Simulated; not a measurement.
The system is K.

```
K
1.0
    -2.69756    2.69756    2.69756
     2.69756   -2.69756    2.69756
     2.69756    2.69756   -2.69756
K
1
Direct
  0.00000 0.00000 0.00000
```

```yaml
Program: an electronic-structure code
Task: relaxation of cell and atoms
Functional: PBEsol
Dispersion: D3(BJ)-ATM
Potentials_or_basis: built-in PAW
Cutoff: "420 eV (not typed: the program's choice for these potentials)"
k_mesh: 7 × 7 × 7
Occupations: fermi-dirac, width 0.05 eV
Spin: no spin polarisation
```

At the start: volume 78.52 Å³/atom.

Q: How do energy, volume and symmetry change on relaxing?

A: It ends after 5 steps and the volume is 65.58 Å³/atom (-16.5 %); space group Im-3m (No. 229, to 0.05 Å).

The path:
```tsv
step	energy change (eV)	largest force (eV/Å)	volume (Å³)
1	0.0000	0.0000	78.52
2	-0.0041	0.0000	77.24
3	-0.0242	0.0000	66.43
4	-0.0243	0.0000	65.58
5	-0.0243	0.0000	65.58
```

Final structure:
```xyz
1
Lattice="-2.5404 2.5404 2.5404 2.5404 -2.5404 2.5404 2.5404 2.5404 -2.5404" Properties=species:S:1:pos:R:3 pbc="T T T"
K     0.0000    0.0000    0.0000
```

Caveat: the volume moved by over 15 %; the plane-wave basis is chosen anew once the cell has moved, so the energies of steps on either side of that aren't comparable; pairwise dispersion overbinds metals, which lowers pressure and volume; the PAW data sets come from PBE, with cores solved anew for the run's functional, which leaves a small shift of forces and pressure.

Cost: the run behind this took 2 s of wall time on 2 threads of Intel Xeon Platinum 8488C (Sapphire Rapids), with a peak memory of 0.37 GiB. The command was `dft run input.yaml --threads 2 --pin off --max-ram 5632MiB --backend cpu --events-out ev --progress --plain --runs-dir out`. The host was shared with other jobs. The program was a development build.
